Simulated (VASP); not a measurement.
# HfO2 (Fm-3m) in VASP: further runs, part 2 of 2

VASP 6.6.1. The steps go on from the part before.

## 4. Band structure, r2SCAN

File INCAR:

```
SYSTEM = HfO2
PREC = Accurate
ENCUT = 520
EDIFF = 1E-7
ISMEAR = 0
SIGMA = 0.02
LREAL = .False.
LASPH = .True.
NELM = 60
ALGO = Normal
ISIF = 2
LWAVE = .False.
LCHARG = .False.
LMAXMIX = 4
METAGGA = R2SCAN
LMIXTAU = .True.
```

File KPOINTS:

```
regular mesh
0
Gamma
  10 10 10
  0 0 0
```

File POSCAR:

```
HfO2
1.0
    0.0000000000      2.5575000000      2.5575000000
    2.5575000000      0.0000000000      2.5575000000
    2.5575000000      2.5575000000      0.0000000000
Hf O
1 2
Direct
    0.0000000000      0.0000000000      0.0000000000
    0.7500000000      0.7500000000      0.7500000000
    0.2500000000      0.2500000000      0.2500000000
```

File KPOINTS_OPT:

```
path GXWKGLUWLK,UX
15
line-mode
reciprocal
 0.0000000000  0.0000000000  0.0000000000  G
 0.5000000000  0.0000000000  0.5000000000  X

 0.5000000000  0.0000000000  0.5000000000  X
 0.5000000000  0.2500000000  0.7500000000  W

 0.5000000000  0.2500000000  0.7500000000  W
 0.3750000000  0.3750000000  0.7500000000  K

 0.3750000000  0.3750000000  0.7500000000  K
 0.0000000000  0.0000000000  0.0000000000  G

 0.0000000000  0.0000000000  0.0000000000  G
 0.5000000000  0.5000000000  0.5000000000  L

 0.5000000000  0.5000000000  0.5000000000  L
 0.6250000000  0.2500000000  0.6250000000  U

 0.6250000000  0.2500000000  0.6250000000  U
 0.5000000000  0.2500000000  0.7500000000  W

 0.5000000000  0.2500000000  0.7500000000  W
 0.5000000000  0.5000000000  0.5000000000  L

 0.5000000000  0.5000000000  0.5000000000  L
 0.3750000000  0.3750000000  0.7500000000  K

 0.6250000000  0.2500000000  0.6250000000  U
 0.5000000000  0.0000000000  0.5000000000  X
```

Potentials or basis: VASP PAW PBE potentials, release 64 (Hf_pv, O).

Command:

```
$ cat potpaw_PBE.64/Hf_pv/POTCAR potpaw_PBE.64/O/POTCAR > POTCAR
$ mpirun -np 1 vasp_std > vasp.out
```

OUTCAR:

```text
SYSTEM = HfO2
   PREC = Accurate
   ENCUT = 520
   EDIFF = 1E-7
   ISMEAR = 0
   LREAL = .False.
   LASPH = .True.
   NELM = 60
   ISIF = 2
   METAGGA = R2SCAN

 ion  position               nearest neighbor table
   1  0.000  0.000  0.000-   2 2.21   2 2.21   2 2.21   2 2.21   3 2.21   3 2.21   3 2.21   3 2.21

   2  0.750  0.750  0.750-   1 2.21   1 2.21   1 2.21   1 2.21
   3  0.250  0.250  0.250-   1 2.21   1 2.21   1 2.21   1 2.21

  LATTYP: Found a face centered cubic cell.
 ALAT       =     5.1150000000

  Lattice vectors:

 A1 = (   0.0000000000,   2.5575000000,   2.5575000000)
 A2 = (   2.5575000000,   0.0000000000,   2.5575000000)
 A3 = (   2.5575000000,   2.5575000000,   0.0000000000)

Analysis of symmetry for initial positions (statically):
=====================================================================
 Subroutine PRICEL returns:
 Original cell was already a primitive cell.

 Routine SETGRP: Setting up the symmetry group for a
 face centered cubic supercell.

 Subroutine GETGRP returns: Found 48 space group operations
 (whereof 48 operations were pure point group operations)
 out of a pool of 48 trial point group operations.

The static configuration has the point symmetry O_h .

[... 182 lines left out ...]
     11       3.0648      2.00000
     12       8.0171      0.00000
     13       8.0171      0.00000
     14       9.9347      0.00000
[... 401 lines left out ...]
      2     -27.2016      2.00000
      3     -27.1865      2.00000
      4     -14.3394      2.00000
      5     -13.9906      2.00000
      6      -1.6622      2.00000
      7      -0.4088      2.00000
      8      -0.3970      2.00000
      9       2.2588      2.00000
     10       2.5621      2.00000
     11       2.5841      2.00000
     12       8.3636      0.00000
     13       9.1473      0.00000
     14      11.6657      0.00000
     15      12.1071      0.00000

 [... further k-points ...]

------------------------ aborting loop because EDIFF is reached ----------------------------------------

  FORCE on cell =-STRESS in cart. coord.  units (eV):
  Direction    XX          YY          ZZ          XY          YZ          ZX
  --------------------------------------------------------------------------------------
  -------------------------------------------------------------------------------------
  Total       -2.5231404     -2.5231404     -2.5231404     -0.0000000      0.0000000     -0.0000000
  in kB     -120.8300844   -120.8300844   -120.8300844     -0.0000000      0.0000000     -0.0000000
  external PRESSURE =    -120.8300844 kB  Pullay stress =       0.0000000 kB

 VOLUME and BASIS-vectors are now :
 -----------------------------------------------------------------------------
  energy-cutoff  :      520.00
  volume of cell :       33.46
      direct lattice vectors                 reciprocal lattice vectors
     0.000000000  2.557500000  2.557500000    -0.195503421  0.195503421  0.195503421
     2.557500000  0.000000000  2.557500000     0.195503421 -0.195503421  0.195503421
     2.557500000  2.557500000  0.000000000     0.195503421  0.195503421 -0.195503421

 POSITION                                       TOTAL-FORCE (eV/Angst)
 -----------------------------------------------------------------------------------
      0.00000      0.00000      0.00000         0.000000      0.000000      0.000000
      3.83625      3.83625      3.83625         0.000000      0.000000      0.000000
      1.27875      1.27875      1.27875        -0.000000     -0.000000     -0.000000
 -----------------------------------------------------------------------------------
    total drift:                                0.000000      0.000000      0.000000

  FREE ENERGIE OF THE ION-ELECTRON SYSTEM (eV)
  ---------------------------------------------------
  free  energy   TOTEN  =       -68.4937788480 eV

  energy  without entropy=      -68.4937788480  energy(sigma->0) =      -68.49377885
```

Wall time 4.7 min (1 thread of Intel Xeon Platinum 8259CL at 2.50GHz (Skylake/Cascade Lake), shared host); peak memory 0.2 GiB.

Results:

| Property | Result |
| --- | --- |
| Free energy | -68.4938 eV |
| Pressure | -12.1 GPa |
| Band gap on the k mesh | 4.21 eV, direct |
| Band gap along the path | 4.21 eV, direct |

Levels at the corners of the path, in eV from the valence-band top:
```tsv
point	band 9	band 10	band 11	band 12	band 13	band 14
Γ	-0.62	-0.62	-0.62	4.33	4.33	6.25
X	-1.51	-1.51	0.00	4.21	5.86	6.92
X	-1.51	-1.51	0.00	4.21	5.86	6.92
W	-2.57	-1.36	-0.21	5.17	5.53	7.36
W	-2.57	-1.36	-0.21	5.17	5.53	7.36
K	-2.20	-1.32	-0.34	4.70	5.78	7.21
K	-2.20	-1.32	-0.34	4.70	5.78	7.21
Γ	-0.62	-0.62	-0.62	4.33	4.33	6.25
Γ	-0.62	-0.62	-0.62	4.33	4.33	6.25
L	-2.75	-1.86	-1.86	4.99	4.99	7.23
L	-2.75	-1.86	-1.86	4.99	4.99	7.23
U	-2.20	-1.32	-0.34	4.70	5.78	7.21
U	-2.20	-1.32	-0.34	4.70	5.78	7.21
W	-2.57	-1.36	-0.21	5.17	5.53	7.36
W	-2.57	-1.36	-0.21	5.17	5.53	7.36
L	-2.75	-1.86	-1.86	4.99	4.99	7.23
L	-2.75	-1.86	-1.86	4.99	4.99	7.23
K	-2.20	-1.32	-0.34	4.70	5.78	7.21
U	-2.20	-1.32	-0.34	4.70	5.78	7.21
X	-1.51	-1.51	0.00	4.21	5.86	6.92
```

Caveat: the PAW data sets were made with another functional, which shifts forces and pressure a little; spin-orbit coupling is left out, which moves the levels of the heavy elements. r2SCAN opens gaps a little over a GGA but as a rule still falls short of measured ones.

## 5. For comparison

An earlier run on the cell as given: functional PBE; potentials or basis VASP PAW PBE potentials, release 64 (Hf_pv, O); cutoff 520 eV; k mesh 9 × 9 × 9; occupations fermi-dirac, width 0.05 eV; no spin polarisation.

* Pressure: -6.0 GPa
* Band gap on the k mesh: 3.84 eV, indirect (least direct gap 3.95 eV)

## 6. Overview

| task | level | potentials or basis | k mesh | smearing | ladder | gap on the mesh (eV) | pressure (GPa) |
| --- | --- | --- | --- | --- | --- | --- | --- |
| band structure | LDA | VASP PAW LDA potentials, release 64 (Hf_pv, O) | 10 × 10 × 10 | gaussian 0.02 eV | gaps | 3.52 | - |
| band structure | PBE | VASP PAW PBE potentials, release 64 (Hf_pv, O) | 10 × 10 × 10 | gaussian 0.02 eV | gaps | 3.73 | - |
| band structure | r2SCAN | VASP PAW PBE potentials, release 64 (Hf_pv, O) | 10 × 10 × 10 | gaussian 0.02 eV | gaps | 4.21 | -12.1 |
| single point | PBE | VASP PAW PBE potentials, release 64 (Hf_pv, O) | 9 × 9 × 9 | fermi-dirac 0.05 eV | - | 3.84 | -6.0 |

Alike in all rows: no spin polarisation; cell as given; cutoff (eV) 520.

Caveats: spin-orbit coupling is left out, which moves the levels of the heavy elements; the PAW data sets were made with another functional, which shifts forces and pressure a little (some runs); an odd mesh through Γ misses points on the zone boundary, where band edges often lie (some runs).

Total energies depend on the potentials used, so only differences within one code and one set of settings carry meaning.
